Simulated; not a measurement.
## SrAg₂: reading a single point

```xyz
6
Lattice="-2.4050 3.8495 4.1256 4.8101 0.0000 0.0000 2.4050 3.8495 -4.1256" Properties=species:S:1:pos:R:3 pbc="T T T"
Sr    0.0000    1.9247    0.4126
Sr    4.8101    5.7742   -0.4126
Ag    0.0000    4.2344    2.8054
Ag    2.4050    3.4645   -1.3202
Ag    4.8101    3.4645   -2.8054
Ag    2.4050    4.2344    1.3202
```

Level: PBE, no spin polarisation; 420 eV; 8×8×8 Γ-centred mesh; fermi-dirac occupations (width 0.1 eV); the program, fixed geometry.

Task: Is there a gap?

Result: It is a metal, with about 2 states/eV a cell as the mean within 0.25 eV of the Fermi level.

Task: What does the stress say?

Result: The pressure is 1.5 GPa (compression positive), so with the atoms held at these fractions the cell would first expand. The principal stresses 1.1, 1.2, 2.4 GPa differ, so its shape would change too.

Task: What do density and ELF say about some of the short contacts?

Result: Ag–Ag at 2.75 Å: least valence density 0.28 e/Å³ and ELF 0.20 there. Sr–Ag at 3.33 Å: least valence density 0.10 e/Å³ and ELF 0.10 there. Both are smooth PAW fields, read partly inside the augmentation spheres.

Task: Where is the largest force?

Result: The largest is on Ag3 (and as large on other atoms): 0.25 eV/Å, components (0.00, 0.15, -0.19). It makes 158° with the line to a nearest neighbour, Ag5 at 2.75 Å, pointing away from it.

Origin: a database entry at a rescaled volume.

Cost: the run behind this (6 atoms in its input) took 82 s of wall time on one thread (processor not recorded). The program was a development build.
